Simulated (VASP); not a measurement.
The system is VAu4.

```xyz
5
Lattice="-3.2455 3.2455 2.0150 3.2455 -3.2455 2.0150 3.2455 3.2455 -2.0150" Properties=species:S:1:pos:R:3 pbc="T T T"
Au    3.9168    1.3290    0.0000
Au   -0.6713    1.9165    2.0150
Au    1.9165    0.6713    2.0150
Au    1.3290    2.5742    0.0000
V     0.0000    0.0000    0.0000
```

The cell is a database's computed one.

Base run:

```yaml
Program: VASP 6.6.1
Functional: PBE
Potentials_or_basis: VASP PAW PBE potentials, release 64 (Au, V_sv)
Cutoff: 520 eV
k_mesh: 6 × 6 × 6
Occupations: fermi-dirac, width 0.05 eV
Spin: collinear spin, ferromagnetic start
Starting_moments: "[0.0, 0.0, 0.0, 0.0, 2.0] μB"
Hubbard_terms: Au d U = 4 eV, V d U = 4 eV
```

Its results: band gap on the k mesh none (metal or under the smearing width); pressure 5.5 GPa; net moment 2.84 μB per cell; site moments Au -0.00; V +2.58 μB; largest force 0.176 eV/Å.

The run is repeated on the same cell with these changes: hubbard terms from Au d U = 4 eV, V d U = 4 eV to Au d U = 5 eV, V d U = 5 eV. What comes out?

Band gap on the k mesh none (metal or under the smearing width); pressure 6.2 GPa; net moment 3.02 μB per cell; site moments Au +0.00; V +2.71 μB; largest force 0.212 eV/Å.

Caveats: the U is typed as a test and isn't derived for this compound.

Of two timed runs behind this (PBE+U single point; inputs of 5 atoms), the shorter took 10 min of wall time and the longer 16 min, on one MPI rank of AMD EPYC 9R45 (Zen 5). Launch command: `mpirun -np 1 vasp_std > vasp.out`. The hosts were shared with other jobs, which can slow a run.
